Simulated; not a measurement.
Ta₂O₅: ¹⁸¹Ta nuclear quadrupole resonance

Cell: a computed structure from the Materials Project (it need not be an observed phase).

```
Ta O
1.0
     6.92468    0.00000    0.00000
     3.27248    6.36051    0.00000
     0.10589    3.74801    6.24436
Ta O
6 15
Direct
  0.25650 0.99312 0.03481
  0.23156 0.56456 0.97070
  0.75043 0.03201 0.95973
  0.26956 0.46376 0.51986
  0.70473 0.56621 0.44599
  0.77340 0.45090 0.02130
  0.06332 0.92296 0.89481
  0.19866 0.63387 0.68606
  0.36858 0.71937 0.34952
  0.14302 0.30007 0.03733
  0.45693 0.68889 0.98850
  0.30815 0.40335 0.28932
  0.31807 0.16376 0.76261
  0.57709 0.89612 0.16126
  0.73933 0.55255 0.71663
  0.55737 0.31009 0.01180
  0.85691 0.71565 0.96052
  0.63054 0.27482 0.65942
  0.95407 0.62548 0.40958
  0.82224 0.36155 0.32729
  0.94725 0.08232 0.11368
```

Atom numbers follow the list; atoms alike are taken as one site, whose name carries the number of the first.

Level of theory: DFT, r2SCAN, plane waves and PAW (field gradients read without the response of the frozen cores, which leaves them typically 4 to 6 % off), scalar-relativistic, 500 eV cutoff, Γ-centred 4×5×4 k-points, Fermi–Dirac smearing 0.02 eV.

¹⁸¹Ta: I = 7/2, Q = 3170 mb (year-2017 value). Static lattice, zero field.

Question: At which frequencies do the ¹⁸¹Ta NQR lines lie?

Answer: For I = 7/2 and η = 0 the lines are |C_Q|/14 times 1, 2 and 3; η shifts the lowest up most. At large η the states mix, and weaker lines appear at sums of the main ones; lines under 5 % of the strongest are left out.

| site | atoms | V_zz (10²¹ V/m²) | C_Q (MHz) | η | line frequencies (MHz) |
| --- | --- | --- | --- | --- | --- |
| Ta1 | 1 | 15.65 | 1200 | 0.49 | 139.6, 158.7, 250.7, 298.3 |
| Ta2 | 2 | -35.9 | -2755 | 0.57 | 354.2, 360.3, 570.2, 714.5 |
| Ta3 | 3 | 35.2 | 2699 | 0.90 | 356.4, 479.4, 527.4 |
| Ta4 | 4 | -28.4 | -2176 | 0.22 | 180.2, 303.5, 464.0 |
| Ta5 | 5 | 39.1 | 2995 | 0.38 | 302.3, 404.5, 632.5, 706.8 |
| Ta6 | 6 | -21.8 | -1673 | 0.55 | 210.5, 219.3, 347.2, 429.8 |

At Ta2 V_zz points along its shortest bond, to O (within 5°).

At this cell the r2SCAN pressure is -7 GPa, so with r2SCAN the cell would shrink if it were relaxed. The entry's cell may itself be off. The largest force is 0.4 eV/Å, so the atoms aren't at the calculated equilibrium and relaxing them would move these values. Without spin–orbit coupling the gradients at and beside Ta can be off by some per cent, at some sites by more.

Run time: the run behind this (21 atoms in its input) took 4.4 min on one thread of Intel Xeon Platinum 8259CL (Skylake/Cascade Lake), with a peak memory of 1.7 GiB. Command: `dft run input.yaml --threads 1 --pin off --max-ram 3072MiB --backend cpu --events-out ev --progress --plain --runs-dir out`. The host was shared, so the time is rough. The program was a development build.
